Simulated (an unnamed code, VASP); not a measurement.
ZnO (zincite): VASP and the unnamed code over several settings

```
Zn O
1.0
     3.18298    0.00000    0.00000
    -1.59149    2.75654    0.00000
     0.00000    0.00000    5.09944
Zn O
2 2
Direct
  0.66667 0.33333 0.00000
  0.33333 0.66667 0.50000
  0.33333 0.66667 0.87901
  0.66667 0.33333 0.37901
```

Change from the starting cell: volume scaled by 0.94.

Single points on this cell with VASP 6.6.1 and the unnamed code. Each row is one pair of runs. Alike in all rows: spin: off; k mesh: 9 × 9 × 5; smearing: fermi-dirac, width 0.05 eV; VASP's potentials, cutoff: VASP PAW PBE potentials, release 64 (Zn, O), 520 eV.

```tsv
level	unnamed code's potentials, cutoff	gap on the k mesh at the Fermi level (eV), VASP	gap on the k mesh at the Fermi level (eV), the unnamed code	least direct gap on the mesh (eV), VASP	least direct gap on the mesh (eV), the unnamed code	pressure (GPa), VASP	pressure (GPa), the unnamed code
PBE	unnamed-code PAW earlier set, 930 eV	0.88	0.91	0.88	0.91	16.9	15.4
PBE	PseudoDojo stringent (PBE files), 1252 eV	0.88	0.96	0.88	0.96	16.9	15.0
PBE	unnamed-code PAW, 420 eV	0.88	0.89	0.88	0.89	16.9	15.5
r2SCAN	unnamed-code PAW, 500 eV	1.33	1.33	1.33	1.33	10.5	9.2
```

Gap on the k mesh at the fermi level (eV): the two programs differ by at most 0.084; least direct gap on the mesh (eV): the two programs differ by at most 0.084; pressure (GPa): the two programs differ by at most 1.88.

Caveats: the PAW data sets were made with another functional, which shifts forces and pressure a little (VASP); odd divisions of the mesh miss points on the zone boundary, where band edges often lie, so the gap on the mesh can be too wide (unnamed code); the pressure holds a Pulay correction of +0.8 GPa for the finite cutoff (unnamed code); the PAW data sets come from PBE, with cores solved anew for the run's functional, which leaves a small shift of forces and pressure (unnamed code).

Wall times: PBE single point in the unnamed code (3 runs), 3.5 to 14 s each on 1 to 2 threads; r2SCAN single point in the unnamed code, 9.3 s on one thread. They ran on various Intel Xeon processors. The hosts were shared, so the times are rough. The unnamed code was a development build.
